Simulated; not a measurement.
Input and command of a calculation (plane waves; scalar-relativistic PAW potentials unless the input names others):

```yaml
crystal:
  lattice:
    - [1.6615196511, 0.9592788178, 8.6118677875]
    - [-1.6615196511, 0.9592788178, 8.6118677875]
    - [0.0, -1.9185576356, 8.6118677875]
  atoms:
    - { symbol: Zn, position: [0.2187859216, 0.2187859216, 0.2187859216] }
    - { symbol: In, position: [0.0029653287, 0.0029653287, 0.0029653287] }
    - { symbol: Ga, position: [0.7871411339, 0.7871411339, 0.7871411339] }
    - { symbol: O, position: [0.2950795677, 0.2950795677, 0.2950795677] }
    - { symbol: O, position: [0.7112705904, 0.7112705904, 0.7112705904] }
    - { symbol: O, position: [0.1210161846, 0.1210161846, 0.1210161846] }
    - { symbol: O, position: [0.8637422731, 0.8637422731, 0.8637422731] }
basis:
  ecutwfc: 420
kpoints:
  mp_grid: { grid: [12, 12, 12] }
hamiltonian:
  xc: lda+u
scf:
  occupations: { method: gaussian, width: 0.02 }
  max_iter: 80
output:
  forces: true
  eigenvalues: true
  stress: true
```

```bash
dft run input.yaml --threads 2 --pin off --max-ram 5120MiB --backend cpu --events-out ev --progress --plain --runs-dir out
```

What will the program do with this input?

The program refuses it, because of an unknown functional (hamiltonian.xc: "pbe" → "lda+u"). With the sound run's settings it is accepted.

Abridged log:
```
Error: YAML parse error: error: line 19 column 7: hamiltonian.xc: unknown variant `lda+u`, expected one of `lda`, `lda-pw`, `pw92`, `pbe`, `pbesol`, `rpbe`, `revpbe`, `blyp`, `pbe0`, `revpbe0`, `b3lyp`, `b3lyp5`, `hse06`, `wpbeh`, `hiss`, `lc_wpbe`, `cam_b3lyp`, `hf`, `r2scan`, `r2scanh`, `r2scan0`, `r2scan50`
  --> <input>:19:7
   |
17 |   mp_grid: { grid: [12, 12, 12] }
18 | hamiltonian:
19 |   xc: lda+u
   |       ^ hamiltonian.xc: unknown variant `lda+u`, expected one of `lda`, `lda-pw`, `pw92`, `pbe`, `pbesol`, `rpbe`, `revpbe`, `blyp`, `pbe0`, `revpbe0`, `b3lyp`, `b3lyp5`, `hse06`, `wpbeh`, `hiss`, `lc_wpbe`, `cam_b3lyp`, `hf`, `r2scan`, `r2scanh`, `r2scan0`, `r2scan50`
20 | scf:
21 |   occupations: { method: gaussian, width: 0.02 }
   |
```